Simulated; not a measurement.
Space group Fm-3m (No. 225). a = 8.136 Å, b = 8.136 Å, c = 8.136 Å, α = 90.00°, β = 90.00°, γ = 90.00°
```tsv
atom	site	symmetry	x	y	z
Ba	8c	-43m	0.2500	0.7500	0.7500
Fe	4a	m-3m	0.0000	0.0000	0.0000
Re	4b	m-3m	0.5000	0.0000	0.0000
O	24e	4m.m	0.5000	0.2407	0.0000
```

Equation of state of this Ba2FeReO6 structure (not necessarily the ground state), with shape and atoms relaxed at each volume where symmetry leaves them free. It has no gap at any of these volumes. The calculation used an electronic-structure code, DFT PBE+U, scalar-relativistic, plane waves, PAW.

Cutoff 420 eV; k points 8×8×8 on the computed 10-atom cell (Γ-centred); Gaussian smearing, width 0.10 eV; U_eff Fe 5.30 eV on the d shells (Löwdin-orthogonalised atomic orbitals); collinear spin.

```csv
V (Å³/atom),E − E(largest V) (meV/atom),P (GPa)
11.847,61.20,24.27
12.251,10.26,16.42
12.654,-22.65,9.88
13.058,-40.44,4.45
13.462,-45.81,-0.04
13.866,-40.93,-3.69
14.270,-27.71,-6.64
14.808,0.00,-9.64
```

Task: Fit a third-order Birch–Murnaghan equation to E(V).

Result: V0 = 13.46 Å³/atom, B0 = 134 GPa, B0' = 5.6.

The state reached may not be the lowest one. Spin-orbit coupling is left out, which matters for the bands of heavy elements.

Cost: 8 runs of about 22 core-minutes in all, on Arm Neoverse V1 (shared hosts).